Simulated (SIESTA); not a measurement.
Runs of SIESTA 5.4.2 on CaC2. Symmetry: I4/mmm, No. 139, tetragonal system. Conventional cell: a = 3.869 Å, b = 3.869 Å, c = 6.404 Å, α = 90.00°, β = 90.00°, γ = 90.00°. Around Ca (site symmetry 4/mmm) lie 10 C at 2.58 to 2.81 Å. C (site symmetry 4mm) has 1 C at 1.25 Å as nearest neighbours. The cell comes from a database or a generator and needn't be the stable form of this composition.

```csv
task,level,potentials or basis,gap on the mesh (eV),pressure (GPa),V0 of scaled cells (Å³/atom),B0 (GPa),largest force (eV/Å)
equation of state,LDA,"PseudoDojo 0.4 standard (LDA files), DZP (energy shift 0.003 Ry; two zetas on semicore shells; d shell added on Ca)",-,-,15.85,(a),-
band structure,PBEsol,"PseudoDojo 0.4 standard (PBEsol files), DZP (energy shift 0.003 Ry; two zetas on semicore shells; d shell added on Ca)",1.24,2.4,-,-,3.51
band structure,LDA,"PseudoDojo 0.4 standard (LDA files), DZP (energy shift 0.003 Ry; two zetas on semicore shells; d shell added on Ca)",1.22,-0.8,-,-,2.96
equation of state,PBEsol,"PseudoDojo 0.4 standard (PBEsol files), DZP (energy shift 0.003 Ry; two zetas on semicore shells; d shell added on Ca)",-,-,16.38,(b),-
```

Alike in all rows: no spin polarisation; cell as given; k mesh 10 × 10 × 10; smearing fermi-dirac 0.05 eV; grid cutoff 800 Ry; energy shift 0.003 Ry.

Estimate the missing entries.

(a) 97; (b) 91.

Caveats: the basis of atomic orbitals isn't converged, which shifts pressures, moduli and gaps; the cell was scaled at fixed shape and fractional positions, which overstates the stiffness of a crystal with free parameters, most of all of layers and chains (some runs); forces of over 1 eV/Å show positions far from the minimum, so gaps and moduli don't describe the material at rest (some runs).

Wall-clock times with 3 atoms in the input: LDA band structure, 82 s; PBEsol band structure, 85 s; PBEsol equation of state, 9.4 min; LDA equation of state, 24 min. They ran on one thread of AMD EPYC 7571 or Arm Neoverse V2. Each time covers all that its run computed. The hosts were shared, so the times are rough.
